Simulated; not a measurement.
# CuO: the effect of Hubbard term

CuO:

```
Cu O
1.0
     0.00000   -2.11656   -2.11656
    -2.11656    0.00000   -2.11656
     2.11656    2.11656   -4.23312
Cu O
2 2
Direct
  0.50389 0.47699 0.48801
  0.00389 0.97699 0.98801
  0.74611 0.77301 0.76199
  0.24611 0.27301 0.26199
```

The cell comes from a database or a generator and needn't be the stable form of this composition.

The cell isn't the ideal one: all O atoms moved 0.2 Å in one direction.

Alike in all runs:

```yaml
Program: an electronic-structure code
Task: projected density of states
Functional: PBE
Potentials_or_basis: built-in PAW
Cutoff: "420 eV (not typed: the program's choice for these potentials)"
k_mesh: 10 × 10 × 6
Occupations: fermi-dirac, width 0.05 eV
Spin: no spin polarisation
Hubbard_projectors: ortho-atomic (the default)
Double_counting: fll (the default)
```

```tsv
Hubbard term	pressure (GPa)	largest force (eV/Å)
none	5.6	1.20
Cu d U = 1 eV	6.0	1.23
Cu d U = 2 eV	6.4	1.26
Cu d U = 3 eV	?	?
Cu d U = 4 eV	7.5	1.32
Cu d U = 5 eV	8.2	1.34
Cu d U = 6 eV	8.9	1.37
Cu d U = 8 eV	10.7	1.41
```

**Question.** What does the run with Hubbard term Cu d U = 3 eV give?

**Answer.** Pressure 6.9 GPa; largest force 1.29 eV/Å.

Worked out: A parabola through the other rows of the pressure, of slope 0.552 GPa per eV there, gives 6.9 GPa, against the run's 6.9. A straight line through the other rows of the largest force, of slope 0.0267 eV/Å per eV, gives 1.29 eV/Å, against the run's 1.29.

Caveats: the run has no spin polarisation; forces of over 1 eV/Å show positions far from the minimum, so gaps and moduli don't describe the material at rest; U without spin polarisation on a metal has little footing (some runs); semilocal functionals often make such compounds metallic where correlation or magnetic order opens a gap, which also shifts bond lengths (some runs).

Time and hardware: 8 timed runs behind this (inputs of 4 atoms) needed 69 to 82 s of wall time each (median 79 s), on 2 threads of Arm Neoverse V2. Launch command: `dft run input.yaml --threads 2 --pin off --max-ram 5632MiB --backend cpu --events-out ev --progress --plain --runs-dir out`. The hosts were shared, and the program was a development build.
